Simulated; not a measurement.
# PbO (Litharge): single point with PBE

PbO (Litharge):

```xyz
4
Lattice="3.9900 0.0000 0.0000 0.0000 3.9900 0.0000 0.0000 0.0000 5.0100" Properties=species:S:1:pos:R:3 pbc="T T T"
Pb    1.9950    0.0000    3.8076
Pb    0.0000    1.9950    1.2024
O     1.9950    1.9950    0.0000
O     0.0000    0.0000    0.0000
```

- Program: an electronic-structure code
- Task: single point
- Functional: PBE
- Potentials or basis: built-in PAW
- Cutoff: 420 eV (not typed: the program's choice for these potentials)
- k mesh: 7 × 7 × 6
- Occupations: gaussian, width 0.014 eV
- Spin: no spin polarisation

```json
{"Pressure": "3.0 GPa", "Largest force": "0.010 eV/Å", "Band gap on the k mesh": "1.41 eV, indirect (least direct gap 2.39 eV)"}
```

Forces in eV/Å, atoms in the order of the input:
```
Pb   0.000  0.000  0.010
Pb   0.000  0.000 -0.010
O    0.000  0.000  0.000
O    0.000  0.000  0.000
```

Stress tensor (GPa, compression positive):
```
3.36 0.00 0.00
0.00 3.36 0.00
0.00 0.00 2.21
```

Levels at points of the mesh, in eV from the valence-band top:
```
            k point  band 17  band 18  band 19  band 20  band 21  band 22  band 23  band 24
 (0.00, 0.00, 0.00)    -1.65    -1.57    -1.57     0.00     2.43     5.54     5.54     5.61
(0.00, 0.00, -0.50)    -1.69    -1.60    -1.60    -0.94     2.06     3.94     3.94     4.23
```

It took 4.7 s on 2 threads of Intel(R) Xeon(R) Processor @ 2.50GHz (Skylake/Cascade Lake), on a shared host, peak memory 0.39 GiB.

Caveat: odd divisions of the mesh miss points on the zone boundary, where band edges often lie, so the gap on the mesh can be too wide; the pressure holds a Pulay correction of +0.3 GPa for the finite cutoff; spin-orbit coupling is left out, which as a rule narrows the gap of such compounds by several tenths of an eV. A k mesh can miss the band edges.
